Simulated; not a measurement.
BePd:

```
Pd Be
1.0
     2.81300    0.00000    0.00000
     0.00000    2.81300    0.00000
     0.00000    0.00000    2.81300
Pd Be
1 1
Direct
  0.50000 0.50000 0.50000
  0.00000 0.00000 0.00000
```

| Quantity | Value |
| --- | --- |
| Program | unnamed code |
| Task | relaxation of cell and atoms |
| Functional | LDA |
| Potentials or basis | all-electron LAPW, scalar-relativistic |
| Basis error allowed | 0.001 eV/atom |
| k mesh | 9 × 9 × 9 |
| Occupations | fermi-dirac, width 0.05 eV |
| Spin | no spin polarisation |
| Hubbard terms | Pd d U = 5 eV |

At the start: volume 11.13 Å³/atom.

**Question.** Where does the relaxation end?

**Answer.** Over 5 steps the energy falls by 13.2 meV/atom and the volume is 10.64 Å³/atom (-4.4 %); space group Pm-3m (No. 221, to 0.05 Å).

The path:
| step | energy change (eV) | largest force (eV/Å) | volume (Å³) |
| --- | --- | --- | --- |
| 1 | 0.0000 | 0.0000 | 22.26 |
| 2 | -0.0252 | 0.0000 | 21.09 |
| 3 | -0.0264 | 0.0000 | 21.30 |
| 4 | -0.0264 | 0.0000 | 21.29 |
| 5 | -0.0264 | 0.0000 | 21.29 |

Final structure:
```
Pd Be
1.0
     2.77146    0.00000    0.00000
     0.00000    2.77146    0.00000
     0.00000    0.00000    2.77146
Pd Be
1 1
Direct
  0.50000 0.50000 0.50000
  0.00000 0.00000 0.00000
```

Caveat: U is the effective U less J, on atomic orbitals that reach past the spheres; U without spin polarisation on a metal has little footing; the U is typed as a test and isn't derived for this compound.

Run time: the LDA+U cell relaxation behind this (2 atoms in its input) took 19 s (wall time) on one thread of Arm Neoverse V2, with a peak memory of 0.3 GiB. Command: `dft run input.yaml --threads 1 --pin off --max-ram 3072MiB --backend cpu --events-out ev --progress --plain --runs-dir out`. The host was shared with other jobs. The program was a development build.
